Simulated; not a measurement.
A run on TiAl₂ that went wrong

Intended: TiAl₂, r2SCAN, plane waves and PAW. The input:

```yaml
crystal:
  lattice:
    - [1.97955, -6.0472, 0.0]
    - [1.97955, 6.0472, 0.0]
    - [0.0, 0.0, 4.0315]
  atoms:
    - { symbol: Ti, position: [0.649, 0.351, 0.0] }
    - { symbol: Ti, position: [0.351, 0.649, 0.0] }
    - { symbol: Al, position: [0.0, 0.0, 0.0] }
    - { symbol: Al, position: [0.824, 0.176, 0.5] }
    - { symbol: Al, position: [0.176, 0.824, 0.5] }
    - { symbol: Al, position: [0.5, 0.5, 0.5] }
basis:
  ecutwfc: 130
kpoints:
  mp_grid: { grid: [10, 10, 10] }
hamiltonian:
  xc: r2scan
scf:
  occupations: { method: gaussian, width: 0.1 }
  max_iter: 83
output:
  forces: true
  stress: true
  eigenvalues: true
```

Command:

```bash
dft run input.yaml --threads 1 --pin off --max-ram 2560MiB --backend cpu --events-out ev --progress --plain --runs-dir out
```

The program printed (HF is the Harris–Foulkes energy, dr2 the density residual in eV):

```text
Warning: basis.ecutwfc = 130 eV is below the records' recommended 500 eV, and the density's cutoff is lower with it unless basis.ecutrho_ratio is high enough to keep the records' density cutoff: compare with a run at a higher cutoff
Pseudopotential: Ti, paw, valence charge 12, recommended cutoff 500 eV (meta_gga)
Pseudopotential: Al, paw, valence charge 3, recommended cutoff 500 eV (meta_gga)
Crystal: 6 atoms, lattice volume = 96.520 Å³
Basis set: ecut = 130 eV, 327 PW (Γ), exchange–correlation on 96×96×60 points (64 copies of the dense FFT grid, shifted against one another)
Bands: 24, of which v1, the nominal top of the filled ones, is band 18 counted from 1 (17 counted from 0)
Symmetry: 8 space group operations
Space group: Cmmm (ITA 65), of the structure as read, at distance tolerance 4.6e-5 Å
k-points: 186 of 1000
PAW frozen core: Ti, regenerated for the run's functional (the file was generated under x = pbe(κ = 0.804, μ = 0.2195), c = pbe(β = 0.0667))
PAW frozen core: Al, regenerated for the run's functional (the file was generated under x = pbe(κ = 0.804, μ = 0.2195), c = pbe(β = 0.0667))
Initial density: superposition of atomic densities, corrected by the library's trained network
SCF iter   1: HF=-7108.555447 eV  Δρ=2.21e-1  dr2=4.11e1  dr2_τ=4.07e0
SCF iter   2: HF=-7091.548065 eV  Δρ=1.04e-1  dr2=7.59e0  dr2_τ=1.99e-1
SCF iter   3: HF=-7088.627473 eV  Δρ=3.00e-2  dr2=2.08e0  dr2_τ=2.77e-2
SCF iter   4: HF=-7088.424016 eV  Δρ=1.14e-2  dr2=1.66e-1  dr2_τ=3.10e-2
   ...
SCF iter   7: HF=-7088.389548 eV  Δρ=1.75e-4  dr2=4.85e-5  dr2_τ=5.93e-7
SCF iter   8: HF=-7088.389535 eV  Δρ=3.20e-5  dr2=1.83e-6  dr2_τ=3.18e-8
SCF iter   9: F=-7088.389535 eV  HF=-7088.389535 eV  Δρ=2.29e-6  dr2=9.67e-9  dr2_τ=8.08e-11
SCF 1 converged in 9 iterations: F = -7088.389535 eV  dr2 = 9.67e-9
SCF converged after 9 iterations
Free energy (F): -7088.389535 eV
E sigma→0 (E₀):  -7088.382700 eV
Entropy (-TS):   -0.013669 eV (-2.278 meV/atom)
Fermi energy:    10.781819 eV
--- Forces (eV/Å), atoms counted from 1 ---
  atom   1  Ti    -0.00000000    -3.60576356     0.00000000
  atom   2  Ti     0.00000000     3.60576356     0.00000000
  atom   3  Al    -0.00000000     0.00000000     0.00000000
  atom   4  Al     0.00000000    -0.25669293     0.00000000
  atom   5  Al    -0.00000000     0.25669293     0.00000000
  atom   6  Al    -0.00000000     0.00000000     0.00000000
--- Stress (GPa, compression-positive) ---
        4.235624       0.000000       0.000000
        0.000000      16.572365      -0.000000
        0.000000      -0.000000       0.707437
  P = ⅓ Tr σ = 7.1718 GPa (71.718 kbar)
```

Task: The run finished without an error. What is wrong all the same?

Result: The fault is a cutoff far under the potentials' need. The plane waves can't represent the pseudo-wavefunctions. The cure is the recommended cutoff.

Fix (which also takes the iteration limit of the reference run):

```diff
 basis:
-  ecutwfc: 130
+  ecutwfc: 500
 scf:
-  max_iter: 83
```

The mended run converges, with no gap, a largest force of 0.968 eV/Å. The faulty run's energy lay 14.12 eV per atom higher.

The mended run took 66 s on 1 thread of Arm Neoverse V1, with other jobs on the host, peak memory 0.9 GiB.